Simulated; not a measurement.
The following input was run with an electronic-structure code.

```yaml
crystal:
  lattice:
    - [4.0048290336, 0.0, 0.0]
    - [0.0, 4.0048290336, 0.0]
    - [0.0, 0.0, 4.0048290336]
  atoms:
    - { symbol: Sc, position: [0.0, 0.0, 0.0] }
    - { symbol: Pt, position: [0.0, 0.5, 0.5] }
    - { symbol: Pt, position: [0.5, 0.0, 0.5] }
    - { symbol: Pt, position: [0.5, 0.5, 0.0] }
basis:
  ecutwfc: 420
kpoints:
  mp_grid: { grid: [10, 10, 10] }
  band_path:
    path:
      - [[0.0, 0.0, 0.0], [0.0, 0.5, 0.0], [0.5, 0.5, 0.0], [0.0, 0.0, 0.0], [0.5, 0.5, 0.5], [0.0, 0.5, 0.0]]
      - [[0.5, 0.5, 0.5], [0.5, 0.5, 0.0]]
    npoints: 14
hamiltonian:
  xc: pbe
scf:
  occupations: { method: gaussian, width: 0.1 }
  n_extra_bands: 10
output:
  forces: true
  stress: true
  eigenvalues: true
  populations: true
  dos: { projected: true, de: 0.02, nscf_kmesh: { grid: [15, 15, 15] } }
  bader: true
```

Run as
```bash
dft run input.yaml --threads 1 --pin off --max-ram 2560MiB --backend cpu --events-out ev --progress --plain --runs-dir out
```

Theory: DFT PBE, scalar-relativistic, plane waves, PAW.

Part of what the program printed, abridged:

```
scf.n_extra_bands = 10 over 33 filled bands (N_el = 65.0): the run solves 43 bands
Pseudopotentials: kind: paw
Pseudopotential: Sc, paw, valence charge 11, recommended cutoff 420 eV (normal)
Pseudopotential: Pt, paw, valence charge 18, recommended cutoff 420 eV (normal)
Functional definition: PBE
Crystal: 4 atoms, lattice volume = 64.232 Å³
Basis set: ecut = 420 eV, 1237 PW (Γ), exchange–correlation on 54×54×54 points (8 copies of the dense FFT grid, shifted against one another)
Bands: 43, of which v1, the nominal top of the filled ones, is band 33 counted from 1 (32 counted from 0)
Symmetry: 48 space group operations
Space group: Pm-3m (ITA 221), of the structure as read, at distance tolerance 4.0e-5 Å
k-points: 56 of 1000
Initial density: superposition of atomic densities (neutral atoms: chi_scale 0, normalization atom), corrected by the library's trained network
Initial wavefunctions: pseudopotential atomic-orbital guess
Functional: x = pbe(κ = 0.804, μ = 0.21951497), c = pbe(β = 0.06672455)
SCF iter   1: F=—  HF=-39709.045040 eV  |F-HF|=—  |Δ(HF+E_count)|=         —  Δρ=4.45e-3  dr2=2.30e-2  ethr=1.77e-3  ⟨swp⟩=5.4  Hψ=8049  notcnv=0  defer=25
SCF iter   2: F=—  HF=-39709.046115 eV  |F-HF|=—  |Δ(HF+E_count)|=   1.08e-3  Δρ=2.56e-3  dr2=8.71e-3  ethr=3.53e-5  ⟨swp⟩=1.8  Hψ=3203  notcnv=0  defer=25
SCF iter   3: F=—  HF=-39709.045110 eV  |F-HF|=—  |Δ(HF+E_count)|=   1.00e-3  Δρ=4.66e-4  dr2=2.79e-4  ethr=1.34e-5  ⟨swp⟩=1.2  Hψ=2273  notcnv=0  defer=25
SCF iter   4: F=—  HF=-39709.045049 eV  |F-HF|=—  |Δ(HF+E_count)|=   6.08e-5  Δρ=9.70e-5  dr2=8.99e-6  ethr=4.29e-7  ⟨swp⟩=2.2  Hψ=3088  notcnv=0  defer=25
SCF iter   5: F=—  HF=-39709.045070 eV  |F-HF|=—  |Δ(HF+E_count)|=   2.09e-5  Δρ=2.60e-5  dr2=3.58e-7  ethr=1.38e-8  ⟨swp⟩=2.1  Hψ=3156  notcnv=0  defer=25
SCF iter   6: F=-39709.045070 eV  HF=-39709.045070 eV  |F-HF|=2.33e-8  |Δ(HF+E_count)|=   5.07e-8  Δρ=7.30e-6  dr2=4.22e-8  ethr=1.54e-10  ⟨swp⟩=7.8  Hψ=8810  notcnv=0
SCF 1 converged in 6 iterations: F = -39709.045070 eV  dr2 = 4.22e-8
SCF converged after 6 iterations
Free energy (F): -39709.045070 eV
Harris-Foulkes:  -39709.045070 eV  (|F-HF|=2.33e-8)
Internal energy: -39709.031698 eV  (E = F + TS)
E sigma→0 (E₀):  -39709.038384 eV
Entropy (-TS):   -0.013372 eV (-3.343 meV/atom)
Fermi energy:    19.860077 eV
--- Per-component energies (eV) ---
  E_band       = -613.541229
  E_kinetic    = 2177.190624
  E_local      = -5553.041071  (includes V_loc(G=0)·N_el)
  E_nonlocal   = 677.751338
  E_hartree    = 2053.842010
  E_xc         = -893.027685
  E_vxc        = -1042.112908  (∫ρ·V_xc dr)
  E_paw        = -29316.533903  (= ΣΔE_a)
  E_vpaw       = -981.000265  (= ΣTr[D̂ρ^β])
  E_aug_tail   = 0.000626  (compensation charges beyond the density's cutoff)
  E_ewald      = -8855.213636
  E_smearing   = -0.013372  (= −TS)
--- Forces (eV/Å), atoms counted from 1 ---
  atom   1  Sc     0.00000000     0.00000000     0.00000000
  atom   2  Pt     0.00000000     0.00000000     0.00000000
  atom   3  Pt     0.00000000     0.00000000     0.00000000
  atom   4  Pt     0.00000000     0.00000000     0.00000000
--- Stress (GPa, compression-positive) ---
       -0.010533       0.000000       0.000000
        0.000000      -0.010533       0.000000
        0.000000       0.000000      -0.010533
  P = ⅓ Tr σ = -0.0105 GPa (-0.105 kbar)
--- Band table (eV; the first three rows and the last of 56) ---
  k-point 0: bands = ["-78.3506", "-78.3263", "-78.3263", "-32.6907", "-32.6907", "-32.6907", "-32.5253", "-32.5253", "-32.5253", "-32.4384", "-32.4384", "-32.4384", "-29.1856", "-7.8248", "-7.8248", "-7.8248", "11.0797", "13.8590", "14.1299", "14.1299", "14.3920", "14.3920", "14.3920", "17.2604", "17.2604", "17.2604", "18.8826", "18.8826", "19.8660", "20.3365", "20.3365", "20.3365", "22.3119", "22.3119", "22.3119", "23.1297", "23.1297", "24.1719", "24.1719", "24.1719", "28.6308", "28.6308", "30.9872"]
  k-point 1: bands = ["-78.3501", "-78.3268", "-78.3263", "-32.6872", "-32.6872", "-32.6850", "-32.5263", "-32.5263", "-32.5256", "-32.4451", "-32.4409", "-32.4409", "-29.1847", "-7.8297", "-7.8256", "-7.8256", "11.2052", "13.9352", "14.1753", "14.2328", "14.4343", "14.4666", "14.4666", "17.1926", "17.2906", "17.2906", "18.7828", "18.8924", "19.7614", "19.8901", "19.8901", "20.3367", "21.5188", "22.4624", "22.4624", "23.0777", "23.2935", "24.1622", "24.3878", "24.3878", "28.2610", "29.1102", "31.0616"]
  k-point 2: bands = ["-78.3486", "-78.3283", "-78.3263", "-32.6775", "-32.6775", "-32.6684", "-32.5293", "-32.5293", "-32.5262", "-32.4644", "-32.4478", "-32.4478", "-29.1826", "-7.8423", "-7.8275", "-7.8275", "11.5708", "14.1449", "14.2966", "14.5301", "14.5551", "14.6884", "14.6884", "17.0056", "17.3596", "17.3596", "18.4987", "18.9059", "19.0514", "19.0514", "19.4618", "20.1297", "20.3375", "22.3839", "22.3839", "22.9356", "23.2386", "24.1379", "25.1520", "25.1520", "27.5711", "29.8069", "30.9621"]
  k-point 55: bands = ["-78.3344", "-78.3344", "-78.3344", "-32.7806", "-32.6540", "-32.6540", "-32.6540", "-32.4623", "-32.4623", "-32.4377", "-32.4377", "-32.4377", "-29.1815", "-7.8465", "-7.8465", "-7.8465", "13.6610", "13.6610", "13.6610", "14.2892", "16.3511", "16.3511", "16.3511", "17.2304", "17.2304", "17.2304", "17.8292", "17.8292", "19.6692", "19.9156", "19.9156", "19.9156", "20.3005", "20.3005", "20.3005", "22.4263", "22.4263", "22.4263", "23.7134", "23.7134", "26.6003", "26.6003", "26.6003"]
--- Löwdin populations: 4 sites ---
  site symbol q [e]
     0     Sc     10.7943
     1     Pt     17.8978
     2     Pt     17.8978
     3     Pt     17.8978
  spilling = 0.007882 (of n_electrons = 65.000000)
--- Bader charges: 4 sites ---
  site symbol charge [e]  shift [e]
     0     Sc      1.6407     0.0002
     1     Pt     -0.5469     0.0001
     2     Pt     -0.5469     0.0001
     3     Pt     -0.5469     0.0001
  estimated error of the sums over rays = 2.5e-4 e
```

Self-consistency was reached.

The run took 41 s on 1 thread of Arm Neoverse V1 (shared host), peak memory 0.45 GiB.

Spin-orbit coupling is left out, which matters for the bands of heavy elements.